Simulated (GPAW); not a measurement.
Wanted: an ASE script for a GPAW 26.7.0 run.

- Task: relaxation of cell and atoms
- Functional: PBEsol
- Potentials or basis: PAW data sets generated in the run's folder for this functional
- Cutoff: 800 eV
- Basis: pw
- k mesh: 4 × 4 × 7
- Occupations: fermi-dirac, width 0.05 eV
- Spin: no spin polarisation
- Target pressure: 10 GPa
- Maxiter: 150
- Optimizer: BFGS
- Fmax: 0.02 eV/Å
- Max steps: 60
- Target pressure: 10 GPa
- Convergence: density=1e-05 forces=0.0001

Crystal: SiO2.

```
Si O
1.0
     4.23317    0.00000    0.00000
     0.00000    4.23317    0.00000
     0.00000    0.00000    2.69349
Si O
2 4
Direct
  0.00000 0.00000 0.00000
  0.50000 0.50000 0.50000
  0.80684 0.19316 0.50000
  0.30684 0.30684 0.00000
  0.19316 0.80684 0.50000
  0.69316 0.69316 0.00000
```

The cell comes from a database or a generator and needn't be the stable form of this composition.

These files were run (other wordings do the same):

run.py

```python
from ase import Atoms
from ase.filters import FrechetCellFilter
from ase.io import write
from ase.optimize import BFGS
from ase.units import GPa
from gpaw import GPAW, PW, setup_paths

setup_paths.insert(0, '.')

atoms = Atoms(['Si', 'Si', 'O', 'O', 'O', 'O'],
              cell=[[4.233169, 0.0, 0.0],
                    [0.0, 4.233169, 0.0],
                    [0.0, 0.0, 2.693495]],
              scaled_positions=[[0.0, 0.0, 0.0],
                                [0.5, 0.5, 0.5],
                                [0.806839, 0.193161, 0.5],
                                [0.306839, 0.306839, 0.0],
                                [0.193161, 0.806839, 0.5],
                                [0.693161, 0.693161, 0.0]],
              pbc=True)

calc = GPAW(mode=PW(800),
            xc='PBEsol',
            kpts={'size': (4, 4, 7), 'gamma': True},
            occupations={'name': 'fermi-dirac', 'width': 0.05},
            nbands=30,
            convergence={'density': 1e-05, 'forces': 0.0001},
            maxiter=150,
            txt='gpaw.txt')
atoms.calc = calc
opt = BFGS(FrechetCellFilter(atoms, scalar_pressure=10 * GPa), trajectory='relax.traj', logfile='-')
done = opt.run(fmax=0.02, steps=60)
calc.write('gs.gpw')
write('result.traj', atoms)
print('Converged:', done)
print('Cell:', atoms.cell.cellpar().round(4))
print('Volume:', round(atoms.get_volume(), 4))
print(atoms.get_scaled_positions().round(5))
```

Potentials or basis: PAW data sets generated in the run's folder for this functional, pw.

Launch:

```bash
$ gpaw-setup -f PBEsol O Si
$ OMP_NUM_THREADS=1 python run.py
```

Results of the run:

| Property | Result |
| --- | --- |
| Relaxed volume | 7.70 Å³/atom |
| Relaxed cell | a = 4.156 Å, b = 4.156 Å, c = 2.675 Å, α = 90.00°, β = 90.00°, γ = 90.00° |
| Space group after relaxing (to 0.05 Å) | P4_2/mnm (No. 136) |
| Energy change on relaxing (the enthalpy is what falls) | +7.1 meV/atom |
| Ionic steps | 9 |
| Pressure after relaxing | 10.0 GPa |
| Largest force after relaxing | 0.011 eV/Å |
| Band gap on the k mesh | 5.66 eV, direct |

Caveat: the real-space grid changes only in steps as the cell moves.

It took 4.2 min on 1 thread of Intel(R) Xeon(R) 6975P-C (Granite Rapids), on a shared host, peak memory 0.32 GiB.
